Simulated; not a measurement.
# LaZn: levels with and without spin–orbit coupling

```yaml
crystal:
  lattice:
    - [3.75000, 0.00000, 0.00000]
    - [0.00000, 3.75000, 0.00000]
    - [0.00000, 0.00000, 3.75000]
  atoms:
    - { symbol: La, position: [0.50000, 0.50000, 0.50000] }
    - { symbol: Zn, position: [0.00000, 0.00000, 0.00000] }
```

Atoms are numbered in the order listed.

The cell is COD entry 9008827, as deposited and not checked against the literature; nothing was relaxed.

Methods: DFT, PBE, all-electron LAPW, scalar-relativistic; DFT, PBE, all-electron LAPW, Dirac equation with spin-orbit coupling.

Numerical set-up: a Γ-centred 9×9×9 k mesh, Fermi–Dirac smearing of 0.05 eV, basis error target 1 meV/atom, no spin polarisation.

Levels between -8 and 1 eV, each run counted from its own valence-band top where it has a gap, else its Fermi level. Scalar levels are listed once for both spins; with the coupling every spinor state is counted. Levels near the edges of the range can cross them.

At Γ (0.000, 0.000, 0.000) the scalar-relativistic levels are -7.02 (×2), -6.87 (×3), -6.05, -0.40 (×2). What are they with spin–orbit coupling?

-7.16 (×4), -6.81 (×4), -6.73 (×2), -6.05 (×2), -0.40 (×4).

At R (0.500, 0.500, 0.500) the scalar-relativistic levels are -6.87 (×3), -6.76 (×2), -2.10 (×3), -1.61. What are they with spin–orbit coupling?

-7.05 (×4), -6.76 (×2), -6.65 (×4), -2.10 (×2), -2.10 (×4), -1.61 (×2).

At X (0.000, 0.500, 0.000) the scalar-relativistic levels are -6.97, -6.87 (×2), -6.86, -6.84, -3.31, -2.55, 0.10. What are they with spin–orbit coupling?

-7.13 (×2), -7.07 (×2), -6.78 (×2), -6.73 (×2), -6.72 (×2), -3.32 (×2), -2.55 (×2), 0.10 (×2).

Run times: of two timed runs behind this (inputs of 2 atoms), the shorter took 27 s of wall time and the longer 1.9 min, on one thread of Intel Xeon Platinum 8259CL (Skylake/Cascade Lake), where recorded. Some hosts were shared, so the times are rough. The program was a development build.
